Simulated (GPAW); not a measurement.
The system is Sc.

```
Sc
1.0
     3.30900    0.00000    0.00000
    -1.65450    2.86568    0.00000
     0.00000    0.00000    5.27330
Sc
2
Cartesian
  1.6545 0.9552 3.9550
  0.0000 1.9105 1.3183
```

| Property | Result |
| --- | --- |
| Program | GPAW 26.7.0 |
| Task | relaxation of cell and atoms |
| Functional | r4SCAN |
| Potentials or basis | GPAW PAW data sets (gpaw-data 1.2.1) |
| Cutoff | 600 eV |
| Basis | pw |
| k mesh | 7 × 7 × 4 |
| Occupations | fermi-dirac, width 0.05 eV |
| Spin | no spin polarisation |

At the start: pressure -0.4 GPa; volume 25.00 Å³/atom.

**Question.** How do energy, volume and symmetry change on relaxing?

**Answer.** Over 4 steps the energy falls by 5.3 meV/atom and the volume is 24.69 Å³/atom (-1.2 %); space group P6_3/mmc (No. 194, to 0.05 Å).

The path:
| step | energy change (eV) | largest force (eV/Å) | pressure (GPa) | volume (Å³) |
| --- | --- | --- | --- | --- |
| 1 | 0.0000 | 0.0000 | -0.38 | 50.00 |
| 2 | -0.0017 | 0.0000 | -0.33 | 49.94 |
| 3 | -0.0086 | 0.0000 | 0.49 | 49.05 |
| 4 | -0.0107 | 0.0000 | 0.15 | 49.39 |

Final structure:
```cif
data_structure
_symmetry_space_group_name_H-M 'P 1'
_symmetry_Int_Tables_number 1
_cell_length_a 3.3284
_cell_length_b 3.3284
_cell_length_c 5.1478
_cell_angle_alpha 90.000
_cell_angle_beta 90.000
_cell_angle_gamma 120.000
_cell_volume 49.39
loop_
_atom_site_label
_atom_site_type_symbol
_atom_site_fract_x
_atom_site_fract_y
_atom_site_fract_z
_atom_site_occupancy
Sc1 Sc 0.66667 0.33333 0.75000 1
Sc2 Sc 0.33333 0.66667 0.25000 1
```

Caveat: the real-space grid changes only in steps as the cell moves; the PAW data sets were made with another functional, which shifts forces and pressure a little.

Run time: a run of the r4SCAN cell relaxation behind this (2 atoms in its input) took 9.7 min on one thread of Arm Neoverse V1. The host was shared with other jobs, which can slow a run.
